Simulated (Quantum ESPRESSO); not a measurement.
# Ti2Pd: equation of state with LDA

Ti2Pd:

```
Pd Ti
1.0
    -1.54500    1.54500    5.02700
     1.54500   -1.54500    5.02700
     1.54500    1.54500   -5.02700
Pd Ti
1 2
Direct
  0.00000 0.00000 0.00000
  0.66000 0.66000 0.00000
  0.34000 0.34000 0.00000
```

```json
{
  "Program": "Quantum ESPRESSO 7.5",
  "Task": "equation of state",
  "Functional": "LDA",
  "Potentials or basis": "GBRV 1.5 LDA",
  "Cutoff": "612 eV",
  "Density cutoff": "4898 eV",
  "k mesh": "12 × 12 × 12",
  "Occupations": "fermi-dirac, width 0.05 eV",
  "Spin": "no spin polarisation",
  "Form of the LDA correlation": "PZ81",
  "Mixing beta": "0.5",
  "Most SCF iterations": "120",
  "SCF threshold": "6e-10 Ry"
}
```

```yaml
Equilibrium_volume: 15.18 Å³/atom
Bulk_modulus_at_fixed_shape_and_positions: 171 GPa
Pressure_derivative_of_the_bulk_modulus: 4.4
```

Energy against volume, from the lowest point:
| volume (Å³/atom) | energy (meV/atom) |
| --- | --- |
| 15.039 | 0.00 |
| 15.359 | 0.32 |
| 15.679 | 7.39 |
| 15.999 | 20.51 |
| 16.319 | 39.04 |
| 16.639 | 62.39 |
| 16.959 | 90.05 |

All runs of the series together: 32 min on 2 threads of Intel(R) Xeon(R) Platinum 8259CL CPU @ 2.50GHz (Skylake/Cascade Lake), with other jobs on the host.

Caveat: the cell was scaled at fixed shape and fractional positions, which overstates the stiffness of a crystal with free parameters, most of all of layers and chains.
